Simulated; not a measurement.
# In2S3: further runs on the relaxed cell

One table from this session's results is given with a row withheld; the runs are named, their logs left out.

Method: DFT r2SCAN, scalar-relativistic, plane waves, PAW.

## The starting structure

It takes space group R-3c (No. 167, trigonal). The conventional cell has a = 6.601 Å, b = 6.601 Å, c = 17.729 Å, α = 90.00°, β = 90.00°, γ = 120.00°. In (site symmetry 3) is surrounded by 6 S at 2.57 to 2.71 Å. Around S (site symmetry 2) lie 4 In at 2.57 to 2.71 Å.

As a file:

```xyz
10
Lattice="3.3007 1.9056 5.9095 -3.3007 1.9056 5.9095 0.0000 -3.8113 5.9095" Properties=species:S:1:pos:R:3 pbc="T T T"
In    0.0000    0.0000    6.2839
In    0.0000    0.0000    2.5805
In    0.0000    0.0000   11.4448
In    0.0000    0.0000   15.1482
S    -1.3228    1.9056   10.3417
S    -0.9889   -2.0984   10.3417
S     2.3118    0.1928   10.3417
S     1.3228   -1.9056    7.3869
S     0.9889    2.0984    7.3869
S    -2.3118   -0.1928    7.3869
```

It is the result of an earlier relaxation at this level (volume 22.30 Å³/atom; gap on the mesh: 1.01 eV).

The first run:

input.yaml reads:

```yaml
crystal:
  lattice:
    - [3.3006712224, 1.9056434187, 5.9095480945]
    - [-3.3006712224, 1.9056434187, 5.9095480945]
    - [0.0, -3.8112868375, 5.9095480945]
  atoms:
    - { symbol: In, position: [0.3544461714, 0.3544461714, 0.3544461714] }
    - { symbol: In, position: [0.1455538286, 0.1455538286, 0.1455538286] }
    - { symbol: In, position: [0.6455538286, 0.6455538286, 0.6455538286] }
    - { symbol: In, position: [0.8544461714, 0.8544461714, 0.8544461714] }
    - { symbol: S, position: [0.5496107039, 0.9503892961, 0.25] }
    - { symbol: S, position: [0.25, 0.5496107039, 0.9503892961] }
    - { symbol: S, position: [0.9503892961, 0.25, 0.5496107039] }
    - { symbol: S, position: [0.4503892961, 0.0496107039, 0.75] }
    - { symbol: S, position: [0.75, 0.4503892961, 0.0496107039] }
    - { symbol: S, position: [0.0496107039, 0.75, 0.4503892961] }
basis:
  ecutwfc: 500
kpoints:
  mp_grid: { grid: [6, 6, 6] }
  band_path: { path: [VBM, CBM], npoints: 2 }
hamiltonian:
  xc: r2scan
scf:
  occupations: { method: gaussian, width: 0.02 }
output:
  forces: false
  stress: false
  eigenvalues: true
checkpoint:
  read: start.run
  write: ck
  compress: false
  write_wavefunctions: false
  write_every: 100000
```

Command:

```sh
$ dft run input.yaml --threads 8 --pin off --max-ram 22528MiB --backend cpu --events-out ev --progress --plain --runs-dir out
```

Steps of the session up to this table: Band edges anywhere in the zone; Levels beside the edges; Volume × 0.97; Volume × 1.03; Point at V/V0 = 0.94; Volume × 1.06.

One table of the session follows, with a row left open; its other results are not shown here.

It belongs to the step «Energy against volume». 

| volume (Å³/atom) | energy above the lowest point (meV/atom) | pressure (GPa) | gap on the mesh (eV) |
| --- | --- | --- | --- |
| 20.964 | 23.3 | 5.89 | 1.50 |
| 21.633 | 5.5 | 2.71 | 1.25 |
| 22.302 | 0.0 | 0.00 | 1.01 |
| 22.971 | ? | ? | ? |
| 23.640 | 18.5 | -4.19 | 0.58 |

Q: Estimate the row for volume (Å³/atom) = 22.971 from the others.

Worked estimate for «energy above the lowest point (meV/atom)». A straight line through the neighbours (22.302, 0.0) and (23.640, 18.5) gives 0.0 + (18.5 − 0.0) × (22.971 − 22.302) / (23.640 − 22.302) = 9.2; a parabola fitted to 3 rows on both sides gives 4.3.

The run gave: energy above the lowest point (meV/atom): 4.9; pressure (GPa): -2.28; gap on the mesh (eV): 0.78. In «energy above the lowest point (meV/atom)» the line misses by +4.3 and the parabola by -0.6.

Time and hardware: 7 of the runs behind this (inputs of 10 atoms) took 26 s to 2.5 min of wall time each (median 2.1 min), on 8 threads (processor not recorded). Of these: r2SCAN fixed-volume relaxation (4 runs), 1.7 to 2.3 min each; r2SCAN cell relaxation, 2.5 min. This isn't a like-for-like benchmark. The program was a development build.
